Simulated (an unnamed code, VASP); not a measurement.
# AgCl (Fm-3m): VASP beside the unnamed code

One calculation is typed for both programs; each brings its own data sets. How far apart do they land? The cell is taken from a series of runs on this material, whose earlier steps may have relaxed, scaled, displaced or heated it; both programs get it as it stands.

Calculated with the unnamed code; plane waves, with VASP 6.6.1 beside it; HSE06.

## (1) The starting structure

It takes space group Fm-3m (No. 225, cubic). The conventional cell has a = 5.450 Å, b = 5.450 Å, c = 5.450 Å, α = 90.00°, β = 90.00°, γ = 90.00°. Nearest to Ag lie 6 Cl at 2.72 Å. Nearest to Cl lie 6 Ag at 2.72 Å. Farther neighbours and most contacts between anions are not listed.

Structure file:

```cif
data_structure
_symmetry_space_group_name_H-M 'P 1'
_symmetry_Int_Tables_number 1
_cell_length_a 3.8537
_cell_length_b 3.8537
_cell_length_c 3.8537
_cell_angle_alpha 60.000
_cell_angle_beta 60.000
_cell_angle_gamma 60.000
_cell_volume 40.47
loop_
_atom_site_label
_atom_site_type_symbol
_atom_site_fract_x
_atom_site_fract_y
_atom_site_fract_z
_atom_site_occupancy
Ag1 Ag 0.00000 0.00000 0.00000 1
Cl2 Cl 0.50000 0.50000 0.50000 1
```

## (2) VASP: single point, HSE06

A single point takes one fixed geometry, so differences don't come from the geometry; what else differs is listed under the comparison.

Lines of VASP's logs that name or quote its potential files are left out.

The run reads the wave functions of an earlier VASP run, which isn't shown here.

File INCAR:

```
SYSTEM = AgCl
PREC = Accurate
ENCUT = 400
EDIFF = 1E-06
NELM = 100
ISMEAR = -1
SIGMA = 0.01
LREAL = .FALSE.
ALGO = Normal
LHFCALC = .TRUE.
AEXX = 0.25
GGA = PE
HFSCREEN = 0.208
LASPH = .TRUE.
NBANDS = 15
PRECFOCK = Fast
LORBIT = 11
LWAVE = .FALSE.
LCHARG = .FALSE.
KPAR = 8
ISIF = 2
```

File POSCAR:

```
AgCl
1.0
    0.0000000000      2.7249695705      2.7249695705
    2.7249695705      0.0000000000      2.7249695705
    2.7249695705      2.7249695705      0.0000000000
Ag Cl
1 1
Direct
    0.0000000000      0.0000000000      0.0000000000
    0.5000000000      0.5000000000      0.5000000000
```

File KPOINTS:

```
Automatic mesh
0
Gamma
6 6 6
0 0 0
```

Potentials, in the order of the species: Ag and Cl (PBE family, release 64).

Command:

```console
> mpirun -np 8 vasp_std
```

Numbers of over 12 decimals in the logs are rounded to 6 here.

The program printed:

```text
[banner, memory and clock lines left out]
running    8 mpi-ranks, on    1 nodes
 distrk:  each k-point on    1 cores,    8 groups
 distr:  one band on    1 cores,    1 groups

 POSCAR found type information on POSCAR AgCl
 POSCAR found :  2 types and       2 ions
|                                                                             |
|           W    W    AA    RRRRR   N    N  II  N    N   GGGG   !!!           |
|           W    W   A  A   R    R  NN   N  II  NN   N  G    G  !!!           |
|           W    W  A    A  R    R  N N  N  II  N N  N  G       !!!           |
|           W WW W  AAAAAA  RRRRR   N  N N  II  N  N N  G  GGG   !            |
|           WW  WW  A    A  R   R   N   NN  II  N   NN  G    G                |
|           W    W  A    A  R    R  N    N  II  N    N   GGGG   !!!           |
|                                                                             |
|     For optimal performance we recommend to set                             |
|       NCORE = 2 up to number-of-cores-per-socket                            |
|     NCORE specifies how many cores store one orbital (NPAR=cpu/NCORE).      |
|     This setting can greatly improve the performance of VASP for DFT.       |
|     The default, NCORE=1 might be grossly inefficient on modern             |
|     multi-core architectures or massively parallel machines. Do your        |
|     Unfortunately you need to use the default for GW and RPA                |
|     calculations (for HF NCORE is supported but not extensively tested      |
|     yet).                                                                   |
|                                                                             |

 LDA part: xc-table for (Slater+PW92), standard interpolation
 found WAVECAR, reading the header
 POSCAR, INCAR and KPOINTS ok, starting setup
 FFT: planning ... GRIDC
 FFT: planning ... GRID_SOFT
 FFT: planning ... GRID
 reading WAVECAR
 the WAVECAR file was read successfully
 initial charge from wavefunction
 entering main loop
       N       E                     dE             d eps       ncg     rms          rms(c)
DAV:   1    -0.660438948740E+01   -0.66044E+01   -0.38485E-01   487   0.710E+00    0.120E+00
DAV:   2    -0.660104660512E+01    0.33429E-02   -0.57018E-02   508   0.303E+00    0.941E-01
DAV:   3    -0.660039346948E+01    0.65314E-03   -0.73668E-03   557   0.104E+00    0.604E-01
DAV:   4    -0.660045687153E+01   -0.63402E-04   -0.45662E-04   578   0.193E-01    0.353E-01
DAV:   5    -0.660044515166E+01    0.11720E-04   -0.31276E-05   606   0.628E-02    0.207E-01
DAV:   6    -0.660044497031E+01    0.18135E-06   -0.12172E-05   599   0.277E-02    0.125E-01
DAV:   7    -0.660044469154E+01    0.27877E-06   -0.12116E-06   450   0.112E-02
   1 F= -.66004447E+01 E0= -.66004447E+01  d E =-.570587E-11
```

Hardware: 8 MPI ranks of Intel Xeon 6975P-C (Granite Rapids), shared host.

From OUTCAR (step 2):

```text
ion  position               nearest neighbor table
   1  0.000  0.000  0.000-   2 2.72   2 2.72   2 2.72   2 2.72   2 2.72   2 2.72
   2  0.500  0.500  0.500-   1 2.72   1 2.72   1 2.72   1 2.72   1 2.72   1 2.72

  LATTYP: Found a face centered cubic cell.
 ALAT       =     5.4499391410

 Subroutine GETGRP returns: Found 48 space group operations
 (whereof 48 operations were pure point group operations)

The static configuration has the point symmetry O_h .

 Found     16 irreducible k-points:

   k-points           NKPTS =     16   k-points in BZ     NKDIM =    216   number of bands    NBANDS=     15

   dimension x,y,z NGX =    28 NGY =   28 NGZ =   28
   dimension x,y,z NGXF=    56 NGYF=   56 NGZF=   56

   ENCUT  =  400.0 eV  29.40 Ry    5.42 a.u.   6.28  6.28  6.28*2*pi/ulx,y,z

   NELECT =      18.0000    total number of electrons

 k-points in reciprocal lattice and weights: Automatic mesh
   0.00000000  0.00000000  0.00000000       0.005
   0.16666667  0.00000000  0.00000000       0.037
   0.33333333  0.00000000  0.00000000       0.037
   0.50000000  0.00000000  0.00000000       0.019
   0.16666667  0.16666667  0.00000000       0.028
   0.33333333  0.16666667  0.00000000       0.111
   0.50000000  0.16666667  0.00000000       0.111
  -0.33333333  0.16666667  0.00000000       0.111
  -0.16666667  0.16666667  0.00000000       0.056
[...]
-0.33333333  0.33333333  0.16666667       0.111
  -0.33333333  0.50000000  0.16666667       0.056

  exchange ACFDT corr.  =         0.00000000  see jH, gK, PRB 81, 115126

 average (electrostatic) potential at core
       1 -66.3049       2 -87.1493

 E-fermi :   3.7032

 k-point     1 :       0.0000    0.0000    0.0000
  band No.  band energies     occupation
    ...
      5       0.4113      2.00000
      6       0.4113      2.00000
      7       1.0049      2.00000
      8       1.0049      2.00000
      9       1.0049      2.00000
     10       5.8588      0.00000
     11      15.9071      0.00000
     12      15.9071      0.00000
     13      15.9071      0.00000
     14      17.2158      0.00000
    ...

 k-point     2 :       0.1667    0.0000    0.0000
  band No.  band energies     occupation
    ...
      5       0.5105      2.00000
      6       0.5105      2.00000
      7       0.9708      2.00000
      8       1.9902      2.00000
      9       1.9902      2.00000
     10       7.0379      0.00000
     11      13.8892      0.00000
     12      15.2783      0.00000
     13      15.2783      0.00000
     14      17.2734      0.00000
    ...

 k-point     3 :       0.3333    0.0000    0.0000
  band No.  band energies     occupation
    ...
      5       0.7185      2.00000
      6       0.7186      2.00000
      7       1.1593      2.00000
      8       3.0407      2.00000
      9       3.0407      2.00000
     10       8.6614      0.00000
     11      12.2980      0.00000
     12      13.4433      0.00000
     13      13.4433      0.00000
     14      18.0895      0.00000
    ...

  Total        0.9886904      0.9886904      0.9886904      0.0000000      0.0000000      0.0000000
  in kB       39.1431648     39.1431648     39.1431648      0.0000000      0.0000000      0.0000000
  external PRESSURE =      39.1431648 kB  Pullay stress =       0.0000000 kB

  energy-cutoff  :      400.00
  volume of cell :       40.47
      direct lattice vectors                 reciprocal lattice vectors
     0.000000000  2.724969570  2.724969570    -0.183488288  0.183488288  0.183488288
     2.724969570  0.000000000  2.724969570     0.183488288 -0.183488288  0.183488288
     2.724969570  2.724969570  0.000000000     0.183488288  0.183488288 -0.183488288

 POSITION                                       TOTAL-FORCE (eV/Angst)
 -----------------------------------------------------------------------------------
      0.00000      0.00000      0.00000        -0.000000      0.000000      0.000000
      2.72497      2.72497      2.72497         0.000000     -0.000000     -0.000000
 -----------------------------------------------------------------------------------
    total drift:                                0.000124      0.000227      0.000050

  FREE ENERGIE OF THE ION-ELECTRON SYSTEM (eV)
  ---------------------------------------------------
  free  energy   TOTEN  =        -6.6004446915 eV

  energy  without entropy=       -6.6004446915  energy(sigma->0) =       -6.60044469

 total charge
# of ion       s       p       d       tot
------------------------------------------
    1        0.192   0.149   9.440   9.781
    2        1.594   3.522   0.000   5.116
--------------------------------------------------
tot          1.786   3.671   9.440  14.896

[... 3 further parts left out ...]
```

The run ends at a pressure of 3.91 GPa.

[end of part 1 of 2]

[Lines on the potential files, build, host, timing and source positions are cut from VASP's logs without a mark.]

[Logs are printed without paths, hosts, clocks, repeated set-up lines and the standing remarks that a program may print on its own settings, such as how far it seeks lower states.]

[Hosts, paths, dates, database ids (printed as entryN), source tags and the programs' standing remarks are cut or masked in the printed files.]

[VASP runs that did not converge can be left out without a line of their own.]
